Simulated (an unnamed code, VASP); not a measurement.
**Two plane-wave programs on LuH2**

```xyz
3
Lattice="0.0000 2.4996 2.4996 2.4996 0.0000 2.4996 2.4996 2.4996 0.0000" Properties=species:S:1:pos:R:3 pbc="T T T"
Lu    0.0000    0.0000    0.0000
H     3.7494    3.7494    3.7494
H     1.2498    1.2498    1.2498
```

Alike in both runs: task single point; functional PBEsol; k mesh 9 × 9 × 9; occupations fermi-dirac, width 0.05 eV; no spin polarisation.

```csv
,VASP,unnamed code
version,VASP 6.6.1,unnamed code
potentials or method,"VASP PAW PBE potentials, release 64 (Lu, H)",unnamed-code PAW
plane-wave cutoff (eV),520,420
valence electrons in the cell,27,27
```

```tsv
	VASP	unnamed code	unnamed code less VASP
gap on the k mesh at the Fermi level (eV)	none	none	-
pressure (GPa)	-2.0	-2.3	-0.32
```

A gap of «none» marks a metal or a gap that the smearing closes. The functional is the same, so the differences come from potentials, cutoffs and numerics.

Caveats: the PAW data sets were made with another functional, which shifts forces and pressure a little (VASP); the PAW data sets come from PBE, with cores solved anew for the run's functional, which leaves a small shift of forces and pressure (unnamed code). Spin-orbit coupling is left out, which matters for the levels of Lu.

Time and hardware:

|  | VASP | unnamed code |
| --- | --- | --- |
| wall time | not given | 0.75 s |
| run on | 1 core | 2 threads |
| processor | Intel Xeon 6975P-C (Granite Rapids) | Arm Neoverse V2 |
| launch command | `mpirun -np 1 vasp_std > vasp.out` | `dft run input.yaml --threads 2 --pin off --max-ram 5632MiB --backend cpu --events-out ev --progress --plain --runs-dir out` |

Each run was timed once on a shared host, so it is rough. A run may also have computed things that aren't shown. The unnamed code was a development build. These times show the scale of the cost.
